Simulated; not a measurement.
This script for an all-electron equation of state of ZrN, space group Fm-3m with the program, Python API holds a mistake.

`eos_lapw_zrn.py`
```python
"""E(V) of ZrN on LAPW."""

from dataclasses import dataclass

import dft
from ase.eos import EquationOfState
from ase.units import GPa
import numpy as np


@dataclass(frozen=True)
class Settings:
    functional: str = "pbesol"
    smearing: str = "fermi_dirac"
    sigma: float = 0.1
    kmesh: tuple[int, ...] = (11, 11, 11)


cfg = Settings()

vectors0 = np.array([
    [0.0, 2.3, 2.3],
    [2.3, 0.0, 2.3],
    [2.3, 2.3, 0.0],
])
sites = [
    ("Zr", (0.5, 0.5, 0.5)),
    ("N", (0.0, 0.0, 0.0)),
]


def crystal_on(cell):
    crystal = dft.Crystal(lattice=dft.Lattice(cell))
    for symbol, position in sites:
        crystal = crystal.atom(symbol, position)
    return crystal


def main() -> None:
    volumes, energies = [], []
    for scale in np.linspace(0.94, 1.06, 5):
        cell = vectors0 * scale ** (1 / 3)
        job = (
            crystal_on(cell).calculation()
            .functional(cfg.functional)
            .occupations(cfg.smearing, width=cfg.sigma)
            .kpoints(*cfg.kmesh)
            .pseudopotentials("all_electron", lapw=True, basis_error=0.001)
        )
        data = job.run(threads=1).report
        volumes.append(abs(np.linalg.det(cell)) / len(sites))
        energies.append(data["free_energy_ev"] / len(sites))
        print(f"{scale:.3f} {volumes[-1]:9.4f} A^3/atom {energies[-1]:16.5f} eV/atom  (estimated basis error {1000 * data['lapw_basis_errors']['total_ev_per_atom']:.2f} meV/atom)")
    v0, e0, bulk = EquationOfState(volumes, energies, eos="birchmurnaghan").fit()
    print(f"V0 = {v0:.4f} A^3/atom, B0 = {bulk / GPa:.1f} GPa")


if __name__ == "__main__":
    main()
```

```console
$ python eos_lapw_zrn.py
Traceback (most recent call last):
  File "eos_lapw_zrn.py", line 59, in <module>
    main()
    ~~~~^^
  File "eos_lapw_zrn.py", line 44, in main
    crystal_on(cell).calculation()
    ~~~~~~~~~~^^^^^^
  File "eos_lapw_zrn.py", line 33, in crystal_on
    crystal = dft.Crystal(lattice=dft.Lattice(cell))
                                     ~~~~~~~~~~~~~~^^^^^^
TypeError: Lattice.__init__() takes 1 positional argument but 2 were given
```

Find the fault and give the corrected script.

The fault: a lattice is made by Lattice.of, not by the class itself. Mended:

```diff
--- before
+++ after
@@ -32,3 +32,3 @@
 def crystal_on(cell):
-    crystal = dft.Crystal(lattice=dft.Lattice(cell))
+    crystal = dft.Crystal(lattice=dft.Lattice.of(cell))
     for symbol, position in sites:
```

The mended script runs so:

Running `python eos_lapw_zrn.py` prints:
```text
0.940   11.4370 A^3/atom     -49680.19677 eV/atom  (estimated basis error 0.35 meV/atom)
0.970   11.8020 A^3/atom     -49680.20659 eV/atom  (estimated basis error 0.35 meV/atom)
1.000   12.1670 A^3/atom     -49680.19748 eV/atom  (estimated basis error 0.35 meV/atom)
1.030   12.5320 A^3/atom     -49680.17232 eV/atom  (estimated basis error 0.35 meV/atom)
1.060   12.8970 A^3/atom     -49680.13354 eV/atom  (estimated basis error 0.34 meV/atom)
V0 = 11.7988 A^3/atom, B0 = 268.1 GPa
```

All-electron totals depend on functional, relativistic treatment and basis; only differences at equal settings carry meaning. Spin is left out of this run. The mesh is modest for a metal, so energies can be off by several to tens of meV an atom and pressures by half a GPa or more; differences at equal mesh fare better. Of the deposited cell: the entry's cell lengths or inner coordinates differ somewhat from later room-temperature determinations. The starting cell is as deposited in a crystallographic database; the results hold for this polymorph, which needn't be the stable one. Timing: 52 s on 1 thread of Arm Neoverse V1, with other jobs on the host, peak memory 0.39 GiB.
